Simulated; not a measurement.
Free-standing chains of the atoms of GaBi, named by their start (strip: triangular double chain, ladder: square double chain); atoms and period are relaxed, and energies count from relaxed bulk GaBi (F-43m, 33.60 Å³/atom, gap on the mesh 0.00 eV).

All numbers below come from an electronic-structure code, DFT PBE, scalar-relativistic, plane waves, PAW.

Cutoff 420 eV, Gaussian smearing of 0.05 eV, energies at zero smearing, symmetry of each start kept, collinear spin where a moment is listed.

```
          start atoms k mesh excess energy (eV per host atom) period (Å) highest filled level or Fermi level under vacuum (eV) size of the moment (μB per cell)
   linear chain      2  1×1×13                             1.135       5.286                                                   4.84                              0.47
dimerised chain      2  1×1×13                             1.135       5.288                                                   4.84                              0.47
   zigzag chain      2  1×1×14                             0.907       4.529                                                      -                              0.11
   ladder chain      4  1×1×13                             0.656       5.577                                                      -                              0.77
    strip chain      2  1×1×24                             0.664       2.995                                                   4.17                              0.00
```

Zero in every row: gap on the mesh (eV).

Spin-orbit coupling is left out, which matters for the bands of heavy elements.

Each run keeps its start's symmetry and one magnetic start, so lower states can exist. Rows stand on unlike meshes and boxes, so starts that end alike can differ by a few hundredths of an eV per atom.

Cost: 5 runs of about 16 core-minutes in all, on Intel Xeon Platinum 8488C (Sapphire Rapids) (shared hosts).